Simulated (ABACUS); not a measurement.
Wanted: the native input for an ABACUS 3.10.1 run.

| Item | Value |
| --- | --- |
| Task | single point |
| Functional | LDA |
| Potentials or basis | PseudoDojo NC SR 0.4.1 LDA stringent |
| Cutoff | 1252 eV |
| Density cutoff | 5007 eV |
| Basis | plane waves |
| k mesh | 5 × 5 × 8 |
| Occupations | fermi-dirac, width 0.05 eV |
| Spin | no spin polarisation |
| Radial cutoff of the potentials (pseudo_rcut) | 7 bohr |
| SCF threshold on the density | 1e-08 |
| Max SCF steps | 100 |
| Eigensolver | dav |
| Mixing | broyden |
| Mixing share | 0.7 |
| Symmetry key | 1 |
| Bands | 26 |

The system is SiO2.

```
CELL_PARAMETERS angstrom
4.23317 0.00000 0.00000
0.00000 4.23317 0.00000
0.00000 0.00000 2.69349
ATOMIC_POSITIONS crystal
Si 0.00000 0.00000 0.00000
Si 0.50000 0.50000 0.50000
O 0.80684 0.19316 0.50000
O 0.30684 0.30684 0.00000
O 0.19316 0.80684 0.50000
O 0.69316 0.69316 0.00000
```

The cell comes from a database or a generator and needn't be the stable form of this composition.

One way to write it, as run:

INPUT

```
INPUT_PARAMETERS
suffix              SiO2
calculation         scf
basis_type          pw
pseudo_dir          ./
symmetry            1
dft_functional      pz
ecutwfc             92
pseudo_rcut         7
nspin               1
nbands              26
ks_solver           dav
smearing_method     fd
smearing_sigma      0.00367493
scf_thr             1e-08
scf_nmax            100
mixing_type         broyden
mixing_beta         0.7
cal_force           1
cal_stress          1
out_chg             1
kpar                4
```

STRU

```
ATOMIC_SPECIES
Si 28.0850 Si.upf
O 15.9990 O.upf

LATTICE_CONSTANT
1.8897261246

LATTICE_VECTORS
4.2331690000 0.0000000000 0.0000000000
0.0000000000 4.2331690000 0.0000000000
0.0000000000 0.0000000000 2.6934950000

ATOMIC_POSITIONS
Cartesian

Si
0.0
2
0.0000000000 0.0000000000 0.0000000000 1 1 1
2.1165845000 2.1165845000 1.3467475000 1 1 1

O
0.0
4
3.4154858428 0.8176831572 1.3467475000 1 1 1
1.2989013428 1.2989013428 0.0000000000 1 1 1
0.8176831572 3.4154858428 1.3467475000 1 1 1
2.9342676572 2.9342676572 0.0000000000 1 1 1
```

KPT

```
K_POINTS
0
Gamma
5 5 8 0 0 0
```

Potentials or basis: PseudoDojo NC SR 0.4.1 LDA stringent, plane waves.

Launch:

```sh
$ OMP_NUM_THREADS=1 mpirun -np 4 abacus > log
```

It gave:

| Quantity | Value |
| --- | --- |
| Pressure | -15.1 GPa |
| Largest force | 0.169 eV/Å |
| Band gap on the k mesh | 5.04 eV, direct |

Caveat: so large a pressure means that the cell lies far from this level's equilibrium, or that cutoff or potentials fall short.

Wall time 12 s on 4 MPI ranks on Intel(R) Xeon(R) 6975P-C (Granite Rapids) (shared host), peak memory 0.48 GiB a rank.
